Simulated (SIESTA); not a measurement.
# Ga2AsP under changes of volume

One of the cells (21.032 Å³/atom); the others are scaled copies at fixed shape and fractional positions:

```
As Ga P
1.0
     1.95192    1.12694    6.37419
    -1.95192    1.12694    6.37419
     0.00000   -2.25388    6.37419
As Ga P
1 2 1
Direct
  0.87507 0.87507 0.87507
  0.49751 0.49751 0.49751
  0.00244 0.00244 0.00244
  0.37498 0.37498 0.37498
```

The cell comes from a database or a generator and needn't be the stable form of this composition.

- Program: SIESTA 5.4.2
- Functional: LDA
- Potentials or basis: PseudoDojo 0.4 standard (LDA files)
- Basis: DZP (energy shift 0.003 Ry; two zetas on semicore shells)
- Grid cutoff: 800 Ry
- Energy shift: 0.003 Ry
- k mesh: 8 × 8 × 8
- Occupations: fermi-dirac, width 0.05 eV
- Spin: no spin polarisation

```tsv
volume (Å³/atom)	energy over the lowest point (meV/atom)	pressure (GPa)	gap on the mesh (eV)	largest force (eV/Å)
20.174	7.23	3.3	1.19	0.070
20.603	1.13	1.3	1.15	0.059
21.032	0.00	-0.4	1.08	0.050
21.461	?	?	?	?
21.890	10.76	-3.5	0.80	0.037
```

Problem. What does the run at 21.461 Å³/atom give?

Solution. Energy over the lowest point 3.37 meV/atom; pressure -2.0 GPa; gap on the mesh 0.95 eV; largest force 0.044 eV/Å.

Worked out: A Birch-Murnaghan fit of order 2 (a polynomial in V^(-2/3)) to the other rows has its minimum at 20.92 Å³/atom with B0 = V·E''(V) = 84 GPa at fixed shape and positions, which overstates the stiffness. It gives 3.36 meV/atom at 21.461 Å³/atom, against the run's 3.37, and -dE/dV = -2.0 GPa, against -2.0. A parabola through the other rows of the gap, of slope -6.93 eV per unit of ln V there, gives 0.96 eV, against the run's 0.95.

Energies are extrapolated to zero smearing.

Caveats: the basis of atomic orbitals isn't converged, which shifts pressures, moduli and gaps.

A mesh can miss the band edges. Spin-orbit coupling on As, Ga is left out.

Run times: 4 of the runs behind this (LDA single point; inputs of 4 atoms) took 7.1 to 9 min of wall time each, on one thread of Arm Neoverse V2. Launch command of the longest: `siesta < Ga2AsP.fdf > Ga2AsP.out 2>&1`. The hosts were shared, so the times are rough.
